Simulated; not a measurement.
## CaF2: the effect of functional

Crystal: CaF2.

```
CELL_PARAMETERS angstrom
3.77441 0.00000 0.00000
0.00000 3.77441 0.00000
0.00000 0.00000 3.04291
ATOMIC_POSITIONS crystal
Ca 0.00000 0.00000 0.50000
F 0.50000 0.00000 0.00000
F 0.00000 0.50000 0.00000
```

The cell comes from a database or a generator and needn't be the stable form of this composition.

The cell isn't the ideal one: volume scaled by 1.02.

Alike in all runs:

```yaml
Program: an electronic-structure code
Task: single point
Potentials_or_basis: all-electron LAPW, scalar-relativistic
Basis_error_allowed: 0.002 eV/atom
k_mesh: 7 × 7 × 9
Occupations: fermi-dirac, width 0.05 eV
Spin: no spin polarisation
```

```tsv
functional	cutoff	gap on the mesh (eV)	pressure (GPa)
LDA	228 eV (chosen from the basis error)	4.96	-9.2
PBEsol	229 eV (chosen from the basis error)	?	?
r2SCAN	229 eV (chosen from the basis error)	5.86	-4.7
```

Task: What does the run with functional PBEsol give?

Result: gap on the mesh 5.10 eV; pressure -5.1 GPa.

Caveats: an odd mesh through Γ misses points on the zone boundary, where band edges often lie.

Wall time of the runs with 3 atoms in the input: LDA single point, 5.3 s; PBEsol single point, 5.6 s; r2SCAN single point, 6.6 s. They ran on 2 threads of Arm Neoverse V1. This isn't a like-for-like benchmark. The hosts were shared, and the program was a development build.
